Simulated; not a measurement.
ScCd: strain and displacement

```yaml
crystal:
  lattice:
    - [3.52626, 0.00000, 0.00000]
    - [0.00000, 3.52626, 0.00000]
    - [0.00000, 0.00000, 3.52626]
  atoms:
    - { symbol: Sc, position: [0.50000, 0.50000, 0.50000] }
    - { symbol: Cd, position: [0.00000, 0.00000, 0.00000] }
```

Atom numbers follow the list: Sc1, Cd2.

Conventional cell: a = 3.526 Å, b = 3.526 Å, c = 3.526 Å, α = 90.00°, β = 90.00°, γ = 90.00°. Around Sc (atom 1) lie 8 Cd at 3.05 Å. Cd (atom 2) is surrounded by 8 Sc at 3.05 Å.

Structure from Materials Project entry mp-1211 (possibly hypothetical), not relaxed further.

Spin polarisation is left out, and whether a magnetic state lies lower isn't shown here.

Theory: DFT, r2SCAN, all-electron LAPW, scalar-relativistic.

Sampling and basis: a Γ-centred 9×9×9 k mesh, Fermi–Dirac smearing of 0.05 eV, basis error target 0.5 meV/atom, no spin polarisation.

The unchanged cell is at -0.23 GPa.

In a metal, stresses and small energies carry noise from the k mesh.

x, y and z are the Cartesian axes of the cell as listed; fractional coordinates follow a strain, and an engineering shear is twice the off-diagonal strain component.

(1) With this change (xy engineering shear strain of +2 %), what becomes of the energy and stress?

With equal xy, yz and zx engineering shear strains of +1.5 %: energy change +3 meV/atom; stress change (xx, yy, zz, yz, xz, xy) 0.05, 0.05, 0.05, -0.90, -0.90, -0.90 GPa, compression positive.

(2) With this change (atom 1 (Sc) moved by (0.0173, 0.0173, 0.0173) Å), what becomes of the energy and stress and forces?

(3) What force constant does this one finite step give for Sc1 along its displacement (all its periodic images move with it)?

Answers

(1) Energy change +2 meV/atom; stress change (xx, yy, zz, yz, xz, xy) 0.04, 0.04, 0.02, 0.00, 0.00, -1.25 GPa, compression positive.

(2) Energy change under 1 meV/atom; stress change (xx, yy, zz, yz, xz, xy) 0.02, 0.02, 0.02, 0.01, 0.01, 0.01 GPa, compression positive; change of the force on Sc1 (-0.062, -0.062, -0.062) eV/Å.

(3) k = −ΔF·u/|u|² = 3.58 eV/Å², so the force pulls the atom back.

Time and hardware: 4 timed runs behind this (inputs of 2 atoms) took 6 to 38 s of wall time each, on one thread (processor not recorded). The program was a development build.
